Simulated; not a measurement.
KF (Carobbiite): the effect of functional

The system is KF (Carobbiite).

```
K F
1.0
     0.00000    2.68954    2.68954
     2.68954    0.00000    2.68954
     2.68954    2.68954    0.00000
K F
1 1
Direct
  0.00000 0.00000 0.00000
  0.50000 0.50000 0.50000
```

The cell isn't the ideal one: volume scaled by 1.02.

Alike in all runs:

| Property | Result |
| --- | --- |
| Program | unnamed code |
| Task | single point |
| Potentials or basis | all-electron LAPW, scalar-relativistic |
| Basis error allowed | 0.001 eV/atom |
| k mesh | 9 × 9 × 9 |
| Occupations | fermi-dirac, width 0.05 eV |
| Spin | no spin polarisation |

| functional | cutoff | gap on the mesh (eV) | pressure (GPa) |
| --- | --- | --- | --- |
| LDA | 200 eV (chosen from the basis error) | ? | ? |
| PBEsol | 201 eV (chosen from the basis error) | 5.94 | -1.2 |
| r2SCAN | 201 eV (chosen from the basis error) | 6.73 | -1.1 |

Q: What does the run with functional LDA give?

A: gap on the mesh 5.70 eV; pressure -4.0 GPa.

Caveats: an odd mesh through Γ misses points on the zone boundary, where band edges often lie.

Runs at the PBE level aren't shown here.

Wall time of the runs with 2 atoms in the input: r2SCAN single point, 4.8 s; LDA single point, 6.4 s; PBEsol single point, 7.2 s. They ran on one thread of AMD EPYC 7R43 (Zen 3). Each time covers all that its run computed. The hosts were shared, and the program was a development build.
